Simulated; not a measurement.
# Density of states of CaSi$_{2}$

Space group R-3m:H (No. 166). a = 3.838 Å, b = 3.838 Å, c = 15.836 Å, α = 90.00°, β = 90.00°, γ = 120.00°
```csv
atom,site,symmetry,x,y,z
Ca,3a,-3m,0.0000,0.0000,0.0000
Si,6c,3m,0.0000,0.0000,0.8032
```

The runs use the primitive cell with vectors (1.919, 1.108, 5.279), (-1.919, 1.108, 5.279), (0.000, -2.216, 5.279) Å, to which the k mesh refers.

It takes space group R-3m (No. 166, trigonal). Conventional cell: a = 3.838 Å, b = 3.838 Å, c = 15.836 Å, α = 90.00°, β = 90.00°, γ = 120.00°. Around Ca (site symmetry -3m) lie 8 Si at 3.10 to 3.12 Å. Around Si (site symmetry 3m) lie 3 Si at 2.41 Å.

Structure from Materials Project entry mp-2700 (possibly hypothetical), not relaxed further.

Method: DFT, PBEsol, all-electron LAPW, scalar-relativistic.

Settings: a Γ-centred 10×10×10 k mesh, Fermi–Dirac smearing of 0.08 eV, basis error target 1 meV/atom, no spin polarisation.

States per eV and cell, averaged over 0.4 eV, from -11.4 to 1.2 eV, with energies (bin centres) from the Fermi level; empty bins are left out. 

```
E (eV)  total
 -11.3   0.02
 -10.9   0.47
 -10.5   0.63
 -10.1   0.65
  -9.7   0.69
  -9.3   0.77
  -8.9   1.08
  -8.5   0.52
  -8.1   0.16
  -7.3   0.57
  -6.9   1.05
  -6.5   0.60
  -6.1   0.52
  -5.7   0.61
  -5.3   0.91
  -4.9   0.47
  -4.5   0.41
  -4.1   0.81
  -3.7   1.46
  -3.3   1.47
  -2.9   1.75
  -2.5   2.19
  -2.1   1.10
  -1.7   2.21
  -1.3   2.23
  -0.9   0.95
  -0.5   0.38
  -0.1   0.34
   0.3   1.41
   0.7   1.47
   1.1   1.33
```

Cost: the run behind this (3 atoms in its input) took 20 s (wall time) on one thread (processor not recorded). The program was a development build.
